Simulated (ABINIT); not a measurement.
Crystal: RbAu.

```
CELL_PARAMETERS angstrom
4.09800 0.00000 0.00000
0.00000 4.09800 0.00000
0.00000 0.00000 4.09800
ATOMIC_POSITIONS crystal
Au 0.00000 0.00000 0.00000
Rb 0.50000 0.50000 0.50000
```

Base run:

```yaml
Program: ABINIT 10.8.3 (patched build)
Functional: HSE06
Potentials_or_basis: SPMS NC PBE v1.0
Cutoff: 490 eV
k_mesh: 4 × 4 × 4
Occupations: fixed
Spin: no spin polarisation
```

Its results: band gap on the k mesh 0.48 eV, indirect (least direct gap 1.99 eV); pressure 0.9 GPa.

**Question.** The run is repeated on the same cell with these changes: functional from HSE06 to PBE0. What comes out?

**Answer.** Band gap on the k mesh 1.13 eV, indirect (least direct gap 2.65 eV); pressure 1.0 GPa.

Caveats: the potentials were made for another functional, which shifts forces and pressure; spin-orbit coupling is left out, which moves the levels of the heavy elements; Libxc's HSE differs a little from that of other programs (some runs).

A k mesh can miss the band edges.

Wall time of the runs with 2 atoms in the input: PBE0 single point, 7.5 min on 8 MPI ranks of Intel Xeon 6975P-C (Granite Rapids); HSE06 single point, 11 min on 8 MPI ranks of Arm Neoverse V2. The times give a sense of scale, and aren't a controlled comparison. The hosts were shared, so the times are rough.
